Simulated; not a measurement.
Crystal: InP.

```
In P
1.0
     4.16811    0.00000    0.00000
    -2.08406    3.60969    0.00000
     0.00000    0.00000    6.83999
In P
2 2
Direct
  0.33333 0.66667 0.00020
  0.66667 0.33333 0.50020
  0.33333 0.66667 0.37480
  0.66667 0.33333 0.87480
```

Measurements of this composition are mostly on another form, of space group No. 216.

Base run:

| Property | Result |
| --- | --- |
| Program | unnamed code |
| Functional | PBE |
| Potentials or basis | built-in PAW |
| Cutoff | 420 eV (not typed: the program's choice for these potentials) |
| k mesh | 5 × 5 × 3 |
| Occupations | fermi-dirac, width 0.05 eV |
| Spin | spin-orbit coupling, no magnetisation |

Its results: band gap on the k mesh 0.63 eV, direct; pressure 1.7 GPa.

Q: The run is repeated on the same cell with these changes: functional from PBE to LDA. What comes out?

A: Band gap on the k mesh 0.39 eV, direct; pressure -2.7 GPa.

LDA binds more tightly than PBE, so the same cell stands under less pressure.

Caveats: the PAW data sets come from PBE, with cores solved anew for the run's functional, which leaves a small shift of forces and pressure (some runs).

Wall-clock times with 4 atoms in the input: PBE band structure with spin-orbit coupling, 66 s; LDA band structure with spin-orbit coupling, 77 s. They ran on 2 threads of Intel Xeon at 2.7 GHz. The times give a sense of scale, and aren't a controlled comparison. The hosts were shared, and the program was a development build.
